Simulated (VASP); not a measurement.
Crystal: TlSn.

```
Tl Sn
1.0
     3.61473    0.00000    0.00000
     0.00000    3.61473    0.00000
     0.00000    0.00000    4.37500
Tl Sn
1 1
Direct
  0.00000 0.00000 0.00000
  0.50000 0.50000 0.50000
```

- Program: VASP 6.6.1
- Task: relaxation of cell and atoms
- Functional: LAK
- Potentials or basis: VASP PAW PBE potentials, release 64 (Tl_d, Sn_d)
- Cutoff: 600 eV
- k mesh: 7 × 7 × 6
- Occupations: methfessel-paxton, width 0.1 eV
- Spin: no spin polarisation

At the start: pressure 5.4 GPa; volume 28.58 Å³/atom.

Problem. How do energy, volume and symmetry change on relaxing?

Solution. Over 14 steps the energy falls by 142.0 meV/atom and the volume is 32.94 Å³/atom (+15.3 %); space group P4/mmm (No. 123, to 0.05 Å).

Step by step:
| step | energy change (eV) | largest force (eV/Å) | pressure (GPa) | volume (Å³) |
| --- | --- | --- | --- | --- |
| 1 | 0.0000 | 0.0000 | 5.42 | 57.16 |
| 2 | -0.1366 | 0.0000 | 0.40 | 65.54 |
| 3 | -0.1376 | 0.0000 | -0.10 | 66.82 |
| 4 | -0.1377 | 0.0000 | -0.03 | 66.62 |
| 5 | -0.1510 | 0.0000 | -0.15 | 66.98 |
| 6 | -0.1937 | 0.0000 | -0.45 | 67.77 |
| 7 | -0.2620 | 0.0000 | -1.14 | 69.04 |
| 8 | -0.2678 | 0.0000 | -1.31 | 69.39 |
| 9 | -0.2763 | 0.0000 | -0.83 | 68.04 |
| 10 | -0.2769 | 0.0000 | -0.73 | 67.74 |
| 11 | -0.2813 | 0.0000 | -0.45 | 66.99 |
| 12 | -0.2833 | 0.0000 | -0.20 | 66.38 |
| 13 | -0.2831 | 0.0000 | 0.33 | 65.17 |
| 14 | -0.2840 | 0.0000 | 0.01 | 65.88 |

Final structure:
```cif
data_structure
_symmetry_space_group_name_H-M 'P 1'
_symmetry_Int_Tables_number 1
_cell_length_a 3.5260
_cell_length_b 3.5260
_cell_length_c 5.2992
_cell_angle_alpha 90.000
_cell_angle_beta 90.000
_cell_angle_gamma 90.000
_cell_volume 65.88
loop_
_atom_site_label
_atom_site_type_symbol
_atom_site_fract_x
_atom_site_fract_y
_atom_site_fract_z
_atom_site_occupancy
Tl1 Tl 0.00000 0.00000 0.00000 1
Sn1 Sn 0.50000 0.50000 0.50000 1
```

Caveat: the volume moved by over 15 % at a fixed basis, so the end points are rough; the PAW data sets were made with another functional, which shifts forces and pressure a little; the volume moved by +15 % from the deposited cell, more than functionals usually miss.

Run time: the LAK cell relaxation behind this (2 atoms in its input) needed 25 min (wall time) on one MPI rank of Intel Xeon Platinum 8488C (Sapphire Rapids). The command was `mpirun -np 1 vasp_std > vasp.out`. The host was shared with other jobs, which can slow a run.
